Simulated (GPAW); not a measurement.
# Sb (Pm-3m) in GPAW: further runs

Aim: see how the results for Sb move with the level of theory and the settings. Levels: r2SCAN, PBEsol, PBEsol+D3. Tasks: single point, relaxation of cell and atoms.

Everything below comes from runs of GPAW 26.7.0. Logs are shortened: lines on timing, memory, paths and dates and some standing lists are left out, and cuts for length are marked. The log counts tension as positive stress, the text compression.

### 1 The crystal as given

It takes space group Pm-3m (No. 221, cubic). The conventional cell has a = 3.160 Å, b = 3.160 Å, c = 3.160 Å, α = 90.00°, β = 90.00°, γ = 90.00°. Sb (site symmetry m-3m) is surrounded by 6 Sb at 3.16 Å.

This isn't the form of Sb at room conditions, which is rhombohedral.

### 2 Single point, r2SCAN

run.py

```python
from ase.dft.bandgap import bandgap
from ase.io import read, write
from ase.units import GPa
from gpaw import GPAW, PW

atoms = read('Sb.cif')

calc = GPAW(mode=PW(500),
            xc='MGGA_X_R2SCAN+MGGA_C_R2SCAN',
            kpts={'size': (7, 7, 7), 'gamma': True},
            occupations={'name': 'fermi-dirac', 'width': 0.05},
            nbands=15,
            maxiter=120,
            txt='gpaw.txt')
atoms.calc = calc
energy = atoms.get_potential_energy()
forces = atoms.get_forces()
stress = atoms.get_stress()
calc.write('gs.gpw')
write('result.traj', atoms)
print(f'Energy: {energy:.6f} eV')
print('Forces (eV/A):')
print(forces.round(4))
print('Stress (GPa):', (stress / GPa).round(3))
print('Fermi level:', round(calc.get_fermi_level(), 4), 'eV')
print(f'Gap: {bandgap(calc)[0]:.4f} eV, direct: {bandgap(calc, direct=True)[0]:.4f} eV')
```

Sb.cif

```cif
data_Sb
_cell_length_a 3.16000000
_cell_length_b 3.16000000
_cell_length_c 3.16000000
_cell_angle_alpha 90.00000000
_cell_angle_beta 90.00000000
_cell_angle_gamma 90.00000000
_space_group_name_H-M_alt 'Pm-3m'
_space_group_name_Hall '-P 4 2 3'
_space_group_IT_number 221
loop_
_space_group_symop_operation_xyz
'x,y,z'
'-x,-y,-z'
'-y,x,z'
'y,-x,-z'
'-x,-y,z'
'x,y,-z'
'y,-x,z'
'-y,x,-z'
'x,-y,-z'
'-x,y,z'
'-y,-x,-z'
'y,x,z'
'-x,y,-z'
'x,-y,z'
'y,x,-z'
'-y,-x,z'
'z,x,y'
'-z,-x,-y'
'z,-y,x'
'-z,y,-x'
'z,-x,-y'
'-z,x,y'
'z,y,-x'
'-z,-y,x'
'-z,x,-y'
'z,-x,y'
'-z,-y,-x'
'z,y,x'
'-z,-x,y'
'z,x,-y'
'-z,y,x'
'z,-y,-x'
'y,z,x'
'-y,-z,-x'
'x,z,-y'
'-x,-z,y'
'-y,z,-x'
'y,-z,x'
'-x,z,y'
'x,-z,-y'
'-y,-z,x'
'y,z,-x'
'-x,-z,-y'
'x,z,y'
'y,-z,-x'
'-y,z,x'
'x,-z,y'
'-x,z,-y'
loop_
_atom_site_label
_atom_site_type_symbol
_atom_site_symmetry_multiplicity
_atom_site_Wyckoff_symbol
_atom_site_fract_x
_atom_site_fract_y
_atom_site_fract_z
_atom_site_occupancy
Sb1 Sb 1 a 0.0000000000 0.0000000000 0.0000000000 1
```

Potentials or basis: GPAW PAW data sets (gpaw-data 1.2.1), pw.

Launch:

```
$ OMP_NUM_THREADS=1 python run.py
```

gpaw.txt:

```text
__  _  _
 | _ |_)|_||  |
 |__||  | ||/\| - 26.7.0

Input parameters:
  mode=PW(ecut=500.0),
  kpts=MonkhorstPack(size=(7, 7, 7), gamma=True),
  maxiter=120,
  nbands=15,
  occupations=Occupations(name='fermi-dirac', width=0.05),
  xc=XC(name='MGGA_X_R2SCAN+MGGA_C_R2SCAN')

Diagonalizing LCAO Hamiltonian
Converting LCAO to pw mode
   .-------.
  /|       |
 * |       |
 | |       |
 | .-------.
 |/       /
 Sb------*

Atoms  # Å, Bohr magnetons
|   | symbol |        x |        y |        z |    initial magnetic moments |
|---|--------|----------|----------|----------|-----------------------------|
| 0 |     Sb | 0.000000 | 0.000000 | 0.000000 | ( 0.0000,  0.0000,  0.0000) |

Unit cell  # Å
| periodic |        x |        y |        z |  lengths |    angles |
|----------|----------|----------|----------|----------|-----------|
|      yes | 3.160000 | 0.000000 | 0.000000 | 3.160000 | 90.000000 |
|      yes | 0.000000 | 3.160000 | 0.000000 | 3.160000 | 90.000000 |
|      yes | 0.000000 | 0.000000 | 3.160000 | 3.160000 | 90.000000 |

Number of symmetries: 48
Symmetry operations  # r_c * U_cc + t_c -> r_c
|    | kind |            matrix            |
|----|------|------------------------------|
|  0 |  E   |  1, 0, 0,  0, 1, 0,  0, 0, 1 |
|  1 |  σ   |  1, 0, 0,  0, 1, 0,  0, 0,-1 |
|  2 |  σ   |  1, 0, 0,  0, 0, 1,  0, 1, 0 |
|  3 |  C4  |  1, 0, 0,  0, 0, 1,  0,-1, 0 |
|  4 |  C4  |  1, 0, 0,  0, 0,-1,  0, 1, 0 |
|  5 |  σ   |  1, 0, 0,  0, 0,-1,  0,-1, 0 |
|  6 |  σ   |  1, 0, 0,  0,-1, 0,  0, 0, 1 |
|  7 |  C2  |  1, 0, 0,  0,-1, 0,  0, 0,-1 |
|  8 |  σ   |  0, 1, 0,  1, 0, 0,  0, 0, 1 |
|  9 |  C2  |  0, 1, 0,  1, 0, 0,  0, 0,-1 |
| 10 |  C3  |  0, 1, 0,  0, 0, 1,  1, 0, 0 |
| 11 |  S6  |  0, 1, 0,  0, 0, 1, -1, 0, 0 |
| 12 |  S6  |  0, 1, 0,  0, 0,-1,  1, 0, 0 |
| 13 |  C3  |  0, 1, 0,  0, 0,-1, -1, 0, 0 |
| 14 |  C4  |  0, 1, 0, -1, 0, 0,  0, 0, 1 |
| 15 |  S4  |  0, 1, 0, -1, 0, 0,  0, 0,-1 |
| 16 |  C3  |  0, 0, 1,  1, 0, 0,  0, 1, 0 |
| 17 |  S6  |  0, 0, 1,  1, 0, 0,  0,-1, 0 |
| 18 |  σ   |  0, 0, 1,  0, 1, 0,  1, 0, 0 |
| 19 |  C4  |  0, 0, 1,  0, 1, 0, -1, 0, 0 |
| 20 |  C2  |  0, 0, 1,  0,-1, 0,  1, 0, 0 |
| 21 |  S4  |  0, 0, 1,  0,-1, 0, -1, 0, 0 |
| 22 |  S6  |  0, 0, 1, -1, 0, 0,  0, 1, 0 |
| 23 |  C3  |  0, 0, 1, -1, 0, 0,  0,-1, 0 |
| 24 |  S6  |  0, 0,-1,  1, 0, 0,  0, 1, 0 |
| 25 |  C3  |  0, 0,-1,  1, 0, 0,  0,-1, 0 |
| 26 |  C4  |  0, 0,-1,  0, 1, 0,  1, 0, 0 |
| 27 |  σ   |  0, 0,-1,  0, 1, 0, -1, 0, 0 |
| 28 |  S4  |  0, 0,-1,  0,-1, 0,  1, 0, 0 |
| 29 |  C2  |  0, 0,-1,  0,-1, 0, -1, 0, 0 |
| 30 |  C3  |  0, 0,-1, -1, 0, 0,  0, 1, 0 |
| 31 |  S6  |  0, 0,-1, -1, 0, 0,  0,-1, 0 |
| 32 |  C4  |  0,-1, 0,  1, 0, 0,  0, 0, 1 |
| 33 |  S4  |  0,-1, 0,  1, 0, 0,  0, 0,-1 |
| 34 |  S6  |  0,-1, 0,  0, 0, 1,  1, 0, 0 |
| 35 |  C3  |  0,-1, 0,  0, 0, 1, -1, 0, 0 |
| 36 |  C3  |  0,-1, 0,  0, 0,-1,  1, 0, 0 |
| 37 |  S6  |  0,-1, 0,  0, 0,-1, -1, 0, 0 |
| 38 |  σ   |  0,-1, 0, -1, 0, 0,  0, 0, 1 |
| 39 |  C2  |  0,-1, 0, -1, 0, 0,  0, 0,-1 |
| 40 |  σ   | -1, 0, 0,  0, 1, 0,  0, 0, 1 |
| 41 |  C2  | -1, 0, 0,  0, 1, 0,  0, 0,-1 |
| 42 |  C2  | -1, 0, 0,  0, 0, 1,  0, 1, 0 |
| 43 |  S4  | -1, 0, 0,  0, 0, 1,  0,-1, 0 |
| 44 |  S4  | -1, 0, 0,  0, 0,-1,  0, 1, 0 |
| 45 |  C2  | -1, 0, 0,  0, 0,-1,  0,-1, 0 |
| 46 |  C2  | -1, 0, 0,  0,-1, 0,  0, 0, 1 |
| 47 |  i   | -1, 0, 0,  0,-1, 0,  0, 0,-1 |

BZ-sampling:
  Number of BZ points: 343
  Number of IBZ points: 20

  Monkhorst-Pack size: [7, 7, 7]
  Monkhorst-Pack shift: [0, 0, 0]

K-points  # in reciprocal-cell coordinates
|     |                                coordinates |     weight |
|-----|--------------------------------------------|------------|
|   0 | (  0.00000000,   0.00000000,   0.00000000) | 0.00291545 |
|   1 | (  0.14285714,   0.00000000,   0.00000000) | 0.01749271 |
|   2 | (  0.14285714,   0.14285714,   0.00000000) | 0.03498542 |
|   3 | (  0.14285714,   0.14285714,   0.14285714) | 0.02332362 |
|   4 | (  0.28571429,   0.00000000,   0.00000000) | 0.01749271 |
|   5 | (  0.28571429,   0.14285714,   0.00000000) | 0.06997085 |
|   6 | (  0.28571429,   0.14285714,   0.14285714) | 0.06997085 |
|   7 | (  0.28571429,   0.28571429,   0.00000000) | 0.03498542 |
|   8 | (  0.28571429,   0.28571429,   0.14285714) | 0.06997085 |
|   9 | (  0.28571429,   0.28571429,   0.28571429) | 0.02332362 |
| ... |                                            |            |
|  19 | (  0.42857143,   0.42857143,   0.42857143) | 0.02332362 |

Plane wave coefficients: 812
Cutoff: 500.0 eV

Spin-components: 1 (collinear spins)
Bands:           15
Projectors:      6
Spin-degeneracy: 2
Datatype:        complex128

Parallelization:
  kpt:    1
  domain: 1
  band:   1

Density:
  Valence electrons: 15.0
  Components: 1
  Grid points: [18 18 18]
  Charge: 0.0  # |e|

Potential:
  Grid points: [18 18 18]

species:
  Sb:
    name:    Antimony
    Z:       51.0
    valence: 15
    core:    36
    charge:  0.0  # [|e|]
    compensation charges:
      type: gauss
      rc: 0.36  # [Å]
      lmax: 2
    cutoffs:
      filter: 2.23  # [Å]
      core: 2.23  # [Å]
    projectors
    | kind |    occ | energy [eV] | rcut [Å] |
    |------|--------|-------------|----------|
    |   5s |  2.000 |     -12.815 |    1.154 |
    |   5p |  3.000 |      -4.830 |    1.233 |
    |   4d | 10.000 |     -33.514 |    1.196 |
    |    s |        |      14.396 |    1.154 |
    |    p |        |      22.381 |    1.233 |
    |    d |        |      -6.303 |    1.196 |

    Using partial waves for Sb as LCAO basis

Reference energy: -176281.558248  # eV

eigensolver:
  PPCG
  Converge bands: occupied
  niter=2

density mixing:
  MSR1-Mixer
  Pratt-step length: 0.05
  Maximum mixing coefficient: 0.75
  Old densities: 10
  SVD Regularization: 0.005
  Good broyden scale: 1.0
  Trust region scale: 1.0
  Backstep threshold: 4.0
  History deletion threshold: 6.0
  Fourier metric: weight=20.0, sigma=0.015

occupation numbers:
  Fermi-Dirac:
    width: 0.0500  # eV

poisson solver:
  ecut: 4000.0  # eV

xc functional:
  name: MGGA_X_R2SCAN+MGGA_C_R2SCAN with 2 nearest neighbor stencil

convergence criteria:
- Maximum [total energy] change in last 3 cyles: 0.0005 eV / valence electron
- Maximum integral of absolute [dens]ity change: 0.0001 electrons / valence electron
- Maximum integral of absolute [eigenst]ate change: 4e-08 eV^2 / valence electron
maximum number of iterations: 120

SCF iterations
|iter     | |      energy | eigst |  dens |
|---------|-|-------------|-------|-------|
|iter:   1| |  -20.897572 | +0.09 |       |
|iter:   2| |  -19.237222 | -1.06 | -1.78 |
|iter:   3| |-357935.056128 | +5.24 | -1.72 |
|iter:   4| |  -11.907075 | +2.56 | +1.91 |
|iter:   5| |  -19.196216 | +0.69 | -1.18 |
|iter:   6| |  -19.255964 | -0.95 | -2.07 |
|iter:   7| |  -19.257237 | -2.85 | -2.26 |
|iter:   8| |  -19.258091c| -3.76 | -2.39 |
|iter:   9| |  -19.258642c| -3.97 | -2.74 |
|iter:  10| |  -19.258735c| -4.74 | -2.93 |
|iter:  11| |  -19.258729c| -5.62 | -3.01 |
|iter:  12| |  -19.258728c| -5.76 | -3.26 |
|iter:  13| |  -19.258728c| -6.45 | -3.65 |
|iter:  14| |  -19.258728c| -7.22 | -4.13c|
|iter:  15| |  -19.258728c| -7.84c| -4.99c|

Converged in 15 steps
Energy contributions relative to reference atoms: (reference = -176281.558248)

Energy contributions:
  Kinetic:          -0.409223
  Coulomb:          -0.432665
  Zero:              0.039167
  External:          0.000000
  Xc:              -18.453809
  Entropy:          -0.004397
  Spinorbit:         0.000000
  ----------------------------
  Free energy:     -19.260926
  Extrapolated:    -19.258728

dipole moment: (-11.353623, -11.353623, -11.353623)  # |e|*Ang

Fermi level: 5.833
Eigenvalues  # (at kpt = [0.000, 0.000, 0.000])
| band index |      eig [eV] | occ [0-2] |
|------------|---------------|-----------|
|          0 |       -23.946 |     2.000 |
|          1 |       -23.946 |     2.000 |
|          2 |       -23.782 |     2.000 |
|          3 |       -23.782 |     2.000 |
|          4 |       -23.782 |     2.000 |
|          5 |        -6.484 |     2.000 |
|          6 |         9.326 |     0.000 |
|          7 |         9.326 |     0.000 |
|          8 |         9.326 |     0.000 |
|          9 |        13.406 |     0.000 |
|         10 |        13.406 |     0.000 |
|         11 |        14.825 |     0.000 |
|         12 |        26.336 |     0.000 |
|         13 |        26.617 |     0.000 |
|         14 |        27.389 |     0.000 |

No gap
No difference between direct/indirect transitions

Forces  # eV/Ang
|       x |       y |       z |
|---------|---------|---------|
| 0.00000 | 0.00000 | 0.00000 |  # Sb   0

Stress tensor  # eV/Ang^3
|        x |        y |        z |
|----------|----------|----------|
| 0.027699 | 0.000000 | 0.000000 |
| 0.000000 | 0.027699 | 0.000000 |
| 0.000000 | 0.000000 | 0.027699 |

# Writing to gs.gpw (mode='')
```

It took 21 s on 1 thread of Arm Neoverse V2, shared host; peak memory 0.22 GiB.

What came out:

* Free energy: -19.2609 eV
* Pressure: -4.4 GPa
* Band gap on the k mesh: none (metal or under the smearing width)

Levels at points of the mesh, in eV from the Fermi level:
| k point | band 3 | band 4 | band 5 | band 6 | band 7 | band 8 | band 9 | band 10 | band 11 |
| --- | --- | --- | --- | --- | --- | --- | --- | --- | --- |
| (0.00, 0.00, 0.00) | -29.61 | -29.61 | -29.61 | -12.32 | 3.49 | 3.49 | 3.49 | 7.57 | 7.57 |

Caveat: the cutoff is short for stress and forces, so pressures can be off by a GPa or more; the PAW data sets were made with another functional, which shifts forces and pressure a little. The run has no spin-orbit coupling, so splittings on Sb are missing.

### 3 Relaxation of cell and atoms, PBEsol

run.py

```python
from ase import Atoms
from ase.filters import FrechetCellFilter
from ase.io import write
from ase.optimize import BFGS
from gpaw import GPAW, PW, setup_paths

setup_paths.insert(0, '.')

atoms = Atoms(['Sb'],
              cell=[[3.16, 0.0, 0.0],
                    [0.0, 3.16, 0.0],
                    [0.0, 0.0, 3.16]],
              scaled_positions=[[0.0, 0.0, 0.0]],
              pbc=True)

calc = GPAW(mode=PW(600),
            xc='PBEsol',
            kpts={'size': (8, 8, 8), 'gamma': True},
            occupations={'name': 'fermi-dirac', 'width': 0.05},
            nbands=15,
            convergence={'density': 1e-05, 'forces': 0.0001},
            maxiter=150,
            txt='gpaw.txt')
atoms.calc = calc
opt = BFGS(FrechetCellFilter(atoms), trajectory='relax.traj', logfile='-')
done = opt.run(fmax=0.02, steps=60)
calc.write('gs.gpw')
write('result.traj', atoms)
print('Converged:', done)
print('Cell:', atoms.cell.cellpar().round(4))
print('Volume:', round(atoms.get_volume(), 4))
print(atoms.get_scaled_positions().round(5))
```

Potentials or basis: PAW data sets generated in the run's folder for this functional, pw.

Launch:

```
$ gpaw-setup -f PBEsol Sb
$ OMP_NUM_THREADS=1 python run.py
```

Run time: 18 s. Hardware: 1 thread of AMD EPYC 9R45 (Zen 5), shared host; peak memory 0.17 GiB.

The run converged. Its results:

| Property | Result |
| --- | --- |
| Free energy | -4.7962 eV |
| Relaxed volume | 28.75 Å³/atom |
| Relaxed cell | a = 3.064 Å, b = 3.064 Å, c = 3.064 Å, α = 90.00°, β = 90.00°, γ = 90.00° |
| Space group after relaxing (to 0.05 Å) | Pm-3m (No. 221) |
| Energy gained by relaxing | 46.6 meV/atom |
| Ionic steps | 4 |
| Pressure after relaxing | 0.0 GPa |
| Band gap on the k mesh | none (metal or under the smearing width) |

Step by step:
| step | energy change (eV) | largest force (eV/Å) | pressure (GPa) | volume (Å³) |
| --- | --- | --- | --- | --- |
| 1 | 0.0000 | 0.0000 | -4.91 | 31.55 |
| 2 | -0.0318 | 0.0000 | -3.01 | 30.27 |
| 3 | -0.0462 | 0.0000 | 0.47 | 28.54 |
| 4 | -0.0466 | 0.0000 | -0.03 | 28.75 |

Final structure:
```
CELL_PARAMETERS angstrom
3.06354 0.00000 0.00000
0.00000 3.06354 0.00000
0.00000 0.00000 3.06354
ATOMIC_POSITIONS crystal
Sb 0.00000 0.00000 0.00000
```

Levels at points of the mesh, in eV from the Fermi level:
```
           k point  band 5  band 6  band 7  band 8  band 9  band 10  band 11
(0.00, 0.00, 0.00)  -28.90  -12.61    3.41    3.41    3.41     7.25     7.25
(0.50, 0.00, 0.00)  -28.90  -10.03   -5.78    5.53    5.53     9.73    10.71
(0.50, 0.50, 0.00)  -28.83   -7.32   -3.63   -3.63    2.07     7.71    13.49
(0.50, 0.50, 0.50)  -28.82   -4.27   -1.62   -1.62   -1.62     4.89     4.89
```

Caveat: the real-space grid changes only in steps as the cell moves. The run has no spin-orbit coupling, so splittings on Sb are missing.

### 4 Relaxation of cell and atoms, PBEsol+D3

Edit run.py of step 3 so:

```diff
@@ -1,2 +1,3 @@
 from ase import Atoms
+from ase.calculators.mixing import SumCalculator
 from ase.filters import FrechetCellFilter
@@ -4,2 +5,3 @@
 from ase.optimize import BFGS
+from dftd3.ase import DFTD3
 from gpaw import GPAW, PW, setup_paths
@@ -23,3 +25,3 @@
             txt='gpaw.txt')
-atoms.calc = calc
+atoms.calc = SumCalculator([calc, DFTD3(method='pbesol', damping='d3zero')])
 opt = BFGS(FrechetCellFilter(atoms), trajectory='relax.traj', logfile='-')
```

Launch:

```
$ gpaw-setup -f PBEsol Sb
$ OMP_NUM_THREADS=1 python run.py
```

It took 18 s on 1 thread of AMD EPYC 9R45 (Zen 5), shared host; peak memory 0.18 GiB.

Results (log left out):

```
Free energy                            : -5.0215 eV
Relaxed volume                         : 28.35 Å³/atom
Relaxed cell                           : a = 3.049 Å, b = 3.049 Å, c = 3.049 Å, α = 90.00°, β = 90.00°, γ = 90.00°
Space group after relaxing (to 0.05 Å) : Pm-3m (No. 221)
Energy gained by relaxing              : 63.9 meV/atom
Ionic steps                            : 4
Pressure after relaxing                : 0.0 GPa
Band gap on the k mesh                 : none (metal or under the smearing width)
Dispersion energy per atom             : -0.226 eV
```

Step by step:
```tsv
step	energy change (eV)	largest force (eV/Å)	pressure (GPa)	volume (Å³)
1	0.0000	0.0000	-5.83	31.55
2	-0.0446	0.0000	-3.53	30.04
3	-0.0633	0.0000	0.58	28.10
4	-0.0639	0.0000	-0.03	28.35
```

Final structure:
```
CELL_PARAMETERS angstrom
3.04915 0.00000 0.00000
0.00000 3.04915 0.00000
0.00000 0.00000 3.04915
ATOMIC_POSITIONS crystal
Sb 0.00000 0.00000 0.00000
```

Levels at points of the mesh, in eV from the Fermi level:
| k point | band 4 | band 5 | band 6 | band 7 | band 8 | band 9 | band 10 | band 11 |
| --- | --- | --- | --- | --- | --- | --- | --- | --- |
| (0.00, 0.00, 0.00) | -28.92 | -28.92 | -12.72 | 3.44 | 3.44 | 3.44 | 7.27 | 7.27 |
| (0.50, 0.00, 0.00) | -28.94 | -28.91 | -10.09 | -5.88 | 5.62 | 5.62 | 9.79 | 10.75 |
| (0.50, 0.50, 0.00) | -28.96 | -28.83 | -7.31 | -3.70 | -3.70 | 2.02 | 7.86 | 13.53 |
| (0.50, 0.50, 0.50) | -28.83 | -28.83 | -4.19 | -1.65 | -1.65 | -1.65 | 4.87 | 4.87 |

Caveat: the real-space grid changes only in steps as the cell moves; pairwise dispersion overbinds metals, which lowers pressure and volume.

### 5 Summary

| task | level | potentials or basis | cell | k mesh | cutoff (eV) | maxiter | convergence | optimizer | fmax | max steps | gap on the mesh (eV) | pressure (GPa) | relaxed volume (Å³/atom) |
| --- | --- | --- | --- | --- | --- | --- | --- | --- | --- | --- | --- | --- | --- |
| single point | r2SCAN | GPAW PAW data sets (gpaw-data 1.2.1), pw | as given | 7 × 7 × 7 | 500 | 120 | default | - | - | - | none | -4.4 | - |
| relaxation of cell and atoms | PBEsol | PAW data sets generated in the run's folder for this functional, pw | relaxed | 8 × 8 × 8 | 600 | 150 | density=1e-05 forces=0.0001 | BFGS | 0.02 eV/Å | 60 | none | 0.0 | 28.75 |
| relaxation of cell and atoms | PBEsol+D3 | PAW data sets generated in the run's folder for this functional, pw | relaxed | 8 × 8 × 8 | 600 | 150 | density=1e-05 forces=0.0001 | BFGS | 0.02 eV/Å | 60 | none | 0.0 | 28.35 |

Alike in all rows: no spin polarisation; smearing fermi-dirac 0.05 eV.

Caveats: the real-space grid changes only in steps as the cell moves (some runs); the cutoff is short for stress and forces, so pressures can be off by a GPa or more (some runs); the PAW data sets were made with another functional, which shifts forces and pressure a little (some runs); pairwise dispersion overbinds metals, which lowers pressure and volume (some runs).

Total energies depend on the potentials used, so only differences within one code and one set of settings carry meaning.
